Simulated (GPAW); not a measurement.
# IrOs in GPAW: convergence with bands over the usual count

Input of the first run (bands over the usual count 0.72); the others differ in this setting and in those tied to it:

File run.py:

```python
from ase.dft.bandgap import bandgap
from ase.io import read, write
from ase.units import GPa
from gpaw import GPAW, PW

atoms = read('IrOs.xyz')

calc = GPAW(mode=PW(600),
            xc='MGGA_X_R2SCAN+MGGA_C_R2SCAN',
            kpts={'size': (8, 8, 5), 'gamma': True},
            occupations={'name': 'fermi-dirac', 'width': 0.05},
            nbands=20,
            convergence={'density': 1e-05, 'energy': 1e-05},
            maxiter=100,
            txt='gpaw.txt')
atoms.calc = calc
energy = atoms.get_potential_energy()
forces = atoms.get_forces()
stress = atoms.get_stress()
calc.write('gs.gpw')
write('result.traj', atoms)
print(f'Energy: {energy:.6f} eV')
print('Forces (eV/A):')
print(forces.round(4))
print('Stress (GPa):', (stress / GPa).round(3))
print('Fermi level:', round(calc.get_fermi_level(), 4), 'eV')
print(f'Gap: {bandgap(calc)[0]:.4f} eV, direct: {bandgap(calc, direct=True)[0]:.4f} eV')
```

Contents of IrOs.xyz:

```xyz
2
Lattice="2.7436214815 0.0000000000 0.0000000000 -1.3718107407 2.3760459013 0.0000000000 0.0000000000 0.0000000000 4.3608830100" Properties=species:S:1:pos:R:3 pbc="T T T"
Ir    -0.0000000001      1.5840306009      2.1804415050
Os     0.0000000000      0.0000000000      0.0000000000
```

Potentials or basis: GPAW PAW data sets (gpaw-data 1.2.1), pw.

Launch:

```sh
$ OMP_NUM_THREADS=1 python run.py
```

The cell comes from a database or a generator and needn't be the stable form of this composition.

Hardware: 1 thread of Arm Neoverse V2, with other jobs on the host.

| bands over the usual count | energy less the tightest run, at zero smearing (meV/atom) | SCF cycles | CPU time (s) | peak memory (GiB) |
| --- | --- | --- | --- | --- |
| 0.72 | 0.00 | 12 | 26 | 0.36 |
| 0.8 | 0.00 | 12 | 27 | 0.36 |
| 0.9 | 0.00 | 12 | 32 | 0.36 |
| 1 | 0.00 | 12 | 35 | 0.37 |
| 1.3 | 0.00 | 11 | 41 | 0.37 |
| 1.7 | 0.00 | 11 | 52 | 0.37 |
| 2.5 | 0.00 | 11 | 75 | 0.39 |

Against the tightest run, the energy stays within 1 meV/atom from 0.72 on. The tightest run that finished is the yardstick and may itself not be fully converged.

Caveat, for the tightest run too: the PAW data sets were made with another functional, which shifts forces and pressure a little. Spin-orbit coupling is left out, which matters for the levels of Ir, Os.
